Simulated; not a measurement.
**CuCl: LAPW beside PAW**

The same cell of CuCl is computed with full-potential LAPW, PAW with frozen cores and all-electron PAW on datasets made for the crystal, to set the results side by side.

Program: an electronic-structure code. Level of theory: DFT PBE, scalar-relativistic. These are calculated values, not measurements.

## Step 1: The structure to begin with

Symmetry: P6_3mc, No. 186, hexagonal system. Conventional cell: a = 3.910 Å, b = 3.910 Å, c = 6.420 Å, α = 90.00°, β = 90.00°, γ = 120.00°. Cu (site symmetry 3m) has 4 Cl at 2.38 to 2.47 Å as nearest neighbours. Cl (site symmetry 3m) has 4 Cu at 2.38 to 2.47 Å as nearest neighbours.

Structure file:

```
CELL_PARAMETERS angstrom
3.91000 0.00000 0.00000
-1.95500 3.38616 0.00000
0.00000 0.00000 6.42000
ATOMIC_POSITIONS crystal
Cu 0.33333 0.66667 0.00000
Cu 0.66667 0.33333 0.50000
Cl 0.33333 0.66667 0.38500
Cl 0.66667 0.33333 0.88500
```

The cell is a deposited one (Crystallography Open Database entry 9008865); the temperature and pressure of the measurement aren't taken into account, and nothing was relaxed.

Atoms are numbered in the order of the input: Cu1, Cu2, Cl3, Cl4.

## Step 2: Full-potential LAPW

Contents of input.yaml:

```yaml
crystal:
  lattice:
    - [3.9100002906, 0.0, 0.0]
    - [-1.9550001453, 3.3861595805, 0.0]
    - [0.0, 0.0, 6.42]
  atoms:
    - { symbol: Cu, position: [0.3333333333, 0.6666666667, 0.0] }
    - { symbol: Cu, position: [0.6666666667, 0.3333333333, 0.5] }
    - { symbol: Cl, position: [0.3333333333, 0.6666666667, 0.385] }
    - { symbol: Cl, position: [0.6666666667, 0.3333333333, 0.885] }
kpoints:
  mp_grid: { grid: [12, 12, 7] }
  band_path:
    path:
      - [0.0, 0.0, 0.0]
      - [0.5, 0.0, 0.0]
      - [0.3333333333, 0.3333333333, 0.0]
      - [0.0, 0.0, 0.0]
      - [0.0, 0.0, 0.5]
      - [0.5, 0.0, 0.5]
      - [0.3333333333, 0.3333333333, 0.5]
      - [0.0, 0.0, 0.5]
      - [0.5, 0.0, 0.5]
    npoints: 8
scf:
  occupations: { method: fermi_dirac, width: 0.03 }
hamiltonian:
  xc: pbe
  pseudopotentials: { kind: all_electron, lapw: { basis_error: 0.001 } }
output:
  forces: true
  stress: true
  eigenvalues: true
  populations: true
  dos: { projected: true, de: 0.2, e_range: [-14, 8] }
```

What it wrote:

```text
Cu: projections on atomic orbitals take those of the free atom 1s2 2s2 2p6 3s2 3p6 3d10 4s1, of charge +0.00 (hamiltonian.pseudopotentials.projection_atoms)
Cl: projections on atomic orbitals take those of the free atom 1s2 2s2 2p6 3s2 3p5, of charge +0.00 (hamiltonian.pseudopotentials.projection_atoms)
LAPW: plane waves up to 8.533 Å⁻¹, error target 1.0e-3 eV per atom; small_component_spin mean_spin; Cl in spheres of 1.064 Å, 15 of its electrons in bands, Dirac shells []; Cu in spheres of 1.311 Å, 19 of its electrons in bands, Dirac shells []
Engine: dft
Pseudopotentials: kind: all_electron
Pseudopotential: Cu, LAPW, valence charge 19, Koelling and Harmon's equation, gaussian nucleus
Pseudopotential: Cl, LAPW, valence charge 15, Koelling and Harmon's equation, gaussian nucleus
Functional definition: PBE
  parameter kappa = 0.804
  parameter beta = 0.06672455060314922
  exchange = pbe_x(kappa = kappa, mu = beta*pi^2/3)
  correlation = pbe_c(beta = beta)
Crystal: 4 atoms, lattice volume = 85.000 Å³
Basis set: ecut = 277.4410948471919 eV, 893 PW (Γ), exchange–correlation at level 2
Bands: 41, of which v1, the nominal top of the filled ones, is band 34 counted from 1 (33 counted from 0)
Symmetry: 12 space group operations
Space group: P63mc (ITA 186), of the structure as read, at distance tolerance 4.4e-5 Å
k-points: 76 of 1008 (time reversal used)
Non-local potential: Cu, projectors of the file, none
Non-local potential: Cl, projectors of the file, none
Initial density: superposition of atomic densities (chi_scale 0.1, normalization cell, long waves kept (reshape's long-wave potential 0.00 eV rms))
Initial wavefunctions: plane waves of lowest kinetic energy (no species holds an atomic orbital)
Functional: x = pbe(κ = 0.804, μ = 0.2195149727645171), c = pbe(β = 0.06672455060314922)
iter 1 solved again at ethr=1.01e-3 eV; its pass at ethr=1.00e-1 eV (dr2=6.88e-1 eV) is discarded
SCF iter   1: F=—  HF=-115186.506809 eV  |F-HF|=—  |Δ(HF+E_count)|=         —  Δρ=2.27e-2  dr2=6.90e-1  ethr=1.01e-3  ⟨swp⟩=2.0  Hψ=21165  notcnv=0
preconditioner: auto → Resta (q_TF=auto, 2.629 Å⁻¹)  ε∞=7.7  [insulator: Δε(μ)=0.123 eV  Ē_g=9.359 eV  σ=0.030 eV  W_gap=0.52  n_scr=22 (ndim 8)  ℏωp=24.2 eV  f_vac=0.198  D(μ)=0.18/eV (n_scr^D=0)  ε∞_Penn≈7.7]
SCF iter   2: F=—  HF=-115186.567057 eV  |F-HF|=—  |Δ(HF+E_count)|=   6.02e-2  Δρ=9.80e-3  dr2=1.18e-1  ethr=1.01e-3  ⟨swp⟩=3.0  Hψ=10550  notcnv=0
SCF iter   3: F=—  HF=-115186.127589 eV  |F-HF|=—  |Δ(HF+E_count)|=   4.39e-1  Δρ=9.55e-3  dr2=1.21e-1  ethr=1.74e-4  ⟨swp⟩=3.0  Hψ=10280  notcnv=0
SCF iter   4: F=—  HF=-115186.106612 eV  |F-HF|=—  |Δ(HF+E_count)|=         —  Δρ=3.97e-3  dr2=2.19e-2  ethr=1.74e-4  ⟨swp⟩=2.0  Hψ=9500  notcnv=0
the basis was enlarged: its passes take 476.7 KiB over the memory plan, 1 of 1 planned eigensolver slots
iter 5 solved again at ethr=1.98e-6 eV; its pass at ethr=3.21e-5 eV (dr2=1.34e-3 eV) is discarded
SCF iter   5: F=—  HF=-115186.110881 eV  |F-HF|=—  |Δ(HF+E_count)|=   4.27e-3  Δρ=1.07e-3  dr2=1.34e-3  ethr=1.98e-6  ⟨swp⟩=2.0  Hψ=15885  notcnv=0
SCF iter   6: F=—  HF=-115186.110911 eV  |F-HF|=—  |Δ(HF+E_count)|=   2.94e-5  Δρ=3.28e-4  dr2=1.70e-4  ethr=1.98e-6  ⟨swp⟩=3.0  Hψ=9601  notcnv=0
SCF iter   7: F=—  HF=-115186.111292 eV  |F-HF|=—  |Δ(HF+E_count)|=   3.81e-4  Δρ=8.02e-5  dr2=6.83e-6  ethr=2.50e-7  ⟨swp⟩=3.0  Hψ=10294  notcnv=0
SCF iter   8: F=—  HF=-115186.111313 eV  |F-HF|=—  |Δ(HF+E_count)|=   2.08e-5  Δρ=2.77e-5  dr2=1.14e-6  ethr=1.00e-8  ⟨swp⟩=3.0  Hψ=10268  notcnv=0
SCF iter   9: F=—  HF=-115186.111313 eV  |F-HF|=—  |Δ(HF+E_count)|=   7.61e-7  Δρ=1.13e-5  dr2=1.94e-7  ethr=1.68e-9  ⟨swp⟩=3.0  Hψ=9460  notcnv=0
SCF iter  10: F=-115186.111313 eV  HF=-115186.111313 eV  |F-HF|=8.60e-9  |Δ(HF+E_count)|=   2.06e-8  Δρ=2.62e-6  dr2=9.72e-9  ethr=2.85e-10  ⟨swp⟩=3.0  Hψ=9997  notcnv=0
SCF 1 converged in 10 iterations: F = -115186.111313 eV  dr2 = 9.72e-9
NSCF: frozen V_eff on 65 k-points
SCF converged after 10 iterations
Free energy (F): -115186.111313 eV
Harris-Foulkes:  -115186.111313 eV  (|F-HF|=8.60e-9)
Internal energy: -115186.111311 eV  (E = F + TS)
E sigma→0 (E₀):  -115186.111312 eV
Entropy (-TS):   -0.000002 eV (-0.001 meV/atom)
Fermi energy:    7.080843 eV
--- Per-component energies (eV) ---
  E_band       = -4175.328545
  E_kinetic    = 116858.984739
  E_xc         = -5217.219945
  E_electrostatic = -226827.876106  (all electrons and nuclei)
  E_smearing   = -0.000002  (= −TS)
  E_closure    = 0.000000  (closes the sum)
  E_atoms      = -115173.518009  (free atoms, spherical and without spin; not in F)
  Σ components = -115186.111313   (vs F -115186.111313, Δ=0.00e0)
  Basis errors (estimates in eV, not in F): energy 4.5e-4 per atom: plane waves 4.1e-4 (2.4e-4 summed), levels above the bands 5.8e-100, relativity 1.2e-7, radial functions 4.1e-5, core shells 1.7e-11; eigenvalues (radial functions only) 9.9e-7; not estimated: angular momenta, meshes, grids; target (lapw.basis_error) 1.0e-3; muffin-tin radii Cl 1.064 Å, Cu 1.311 Å
--- Forces (eV/Å), atoms counted from 1 ---
  atom   1  Cu     0.00000000     0.00000000     0.04453618
  atom   2  Cu    -0.00000000    -0.00000000     0.04453618
  atom   3  Cl     0.00000000     0.00000000    -0.04453452
  atom   4  Cl     0.00000000    -0.00000000    -0.04453452
  max |Σ_I F_I| component: 3.33e-6 eV/Å
--- Stress (GPa, compression-positive) ---
       -2.265837      -0.000000       0.000000
        0.000000      -2.265837       0.000000
        0.000000       0.000000      -2.687501
  P = ⅓ Tr σ = -2.4064 GPa (-24.064 kbar)
--- Band table (eV; the first three rows and the last of 76) ---
  k-point 0: bands = ["-240.7021", "-240.7021", "-179.6263", "-179.6263", "-179.6263", "-179.6263", "-179.6185", "-179.6185", "-104.0874", "-104.0874", "-61.5195", "-61.5195", "-61.5195", "-61.5195", "-61.5167", "-61.5164", "-9.9152", "-9.5519", "0.6385", "2.0370", "2.0370", "2.0921", "2.0921", "2.2783", "5.4289", "5.4289", "5.6037", "5.6037", "5.6711", "6.4081", "6.4081", "6.6062", "6.8267", "6.8267", "7.2687", "9.3418", "13.3102", "13.4184", "13.4184", "13.6106", "14.3410"]
  k-point 1: bands = ["-240.7021", "-240.7021", "-179.6263", "-179.6263", "-179.6263", "-179.6263", "-179.6185", "-179.6185", "-104.0874", "-104.0874", "-61.5195", "-61.5195", "-61.5195", "-61.5195", "-61.5166", "-61.5164", "-9.8982", "-9.5710", "0.7020", "2.0392", "2.0392", "2.0888", "2.0888", "2.1669", "5.4397", "5.4397", "5.5980", "5.5980", "5.7132", "6.4257", "6.4257", "6.5007", "6.8036", "6.8036", "7.5145", "9.3290", "13.1449", "13.3984", "13.4300", "13.4300", "14.2481"]
  k-point 2: bands = ["-240.7021", "-240.7021", "-179.6263", "-179.6263", "-179.6263", "-179.6263", "-179.6185", "-179.6185", "-104.0874", "-104.0874", "-61.5195", "-61.5195", "-61.5195", "-61.5195", "-61.5166", "-61.5164", "-9.8501", "-9.6238", "0.8859", "1.8817", "2.0456", "2.0456", "2.0799", "2.0799", "5.4691", "5.4691", "5.5799", "5.5799", "5.8283", "6.3323", "6.4773", "6.4773", "6.7400", "6.7400", "8.0330", "9.2580", "12.7869", "12.9519", "13.4803", "13.4803", "14.0286"]
  k-point 75: bands = ["-240.7021", "-240.7021", "-179.6263", "-179.6263", "-179.6263", "-179.6263", "-179.6185", "-179.6185", "-104.0874", "-104.0874", "-61.5197", "-61.5197", "-61.5197", "-61.5197", "-61.5165", "-61.5165", "-9.4468", "-9.4468", "0.8189", "0.8189", "1.3784", "1.4705", "2.2220", "2.2220", "5.3352", "5.3679", "5.5832", "5.5832", "5.7750", "5.7870", "5.7870", "5.8065", "6.0879", "6.0879", "11.0145", "11.0145", "12.3158", "12.7067", "12.7067", "12.7212", "15.9404"]
--- Löwdin populations: 4 sites ---
  site symbol       q [e]
     0     Cu     28.4110
     1     Cu     28.4110
     2     Cl     17.4510
     3     Cl     17.4510
  spilling = 0.003000 (of n_electrons = 92.000000)
```

It took 74 s on 1 thread, shared host.

Read from it: pressure -2.41 GPa; gap 0.44 eV, direct at Γ; largest force 0.045 eV/Å.

At the corners of the path (eV, zero at the valence-band top):

```
point  band 31  band 32  band 33  band 34  band 35  band 36  band 37
    Γ    -0.42    -0.22     0.00     0.00     0.44     2.52     6.48
    M    -0.98    -0.98    -0.56    -0.56     3.18     3.87     4.74
    K    -0.96    -0.95    -0.76    -0.76     4.40     4.40     4.70
    Γ    -0.42    -0.22     0.00     0.00     0.44     2.52     6.48
    A    -0.22    -0.22    -0.22    -0.22     2.02     2.02     5.69
    L    -0.78    -0.78    -0.76    -0.76     3.25     3.25     5.11
    H    -1.04    -1.04    -0.74    -0.74     4.17     4.17     5.70
    A    -0.22    -0.22    -0.22    -0.22     2.02     2.02     5.69
    L    -0.78    -0.78    -0.76    -0.76     3.25     3.25     5.11
```

States per cell in windows of 1 eV (zero at the valence-band top; grid of 0.20 eV, so sharp peaks spill over the borders):

```
from  to  total  Cu 3d  Cl 3p  Cu 4s
  -7  -6   1.02   0.03   0.81   0.17
  -6  -5   4.77   0.32   3.93   0.45
  -5  -4   6.21   0.91   5.22   0.02
  -4  -3   0.00   0.00   0.00   0.00
  -3  -2   0.00   0.00   0.00   0.00
  -2  -1  10.67  10.42   0.10   0.04
  -1   0   9.32   8.09   1.03   0.04
   0   1   0.03   0.01   0.01   0.01
   1   2   0.22   0.01   0.03   0.14
   2   3   0.74   0.01   0.11   0.49
   3   4   2.08   0.02   0.28   1.19
   4   5   1.41   0.01   0.16   0.56
```

(Part 1 of 2 ends here.)
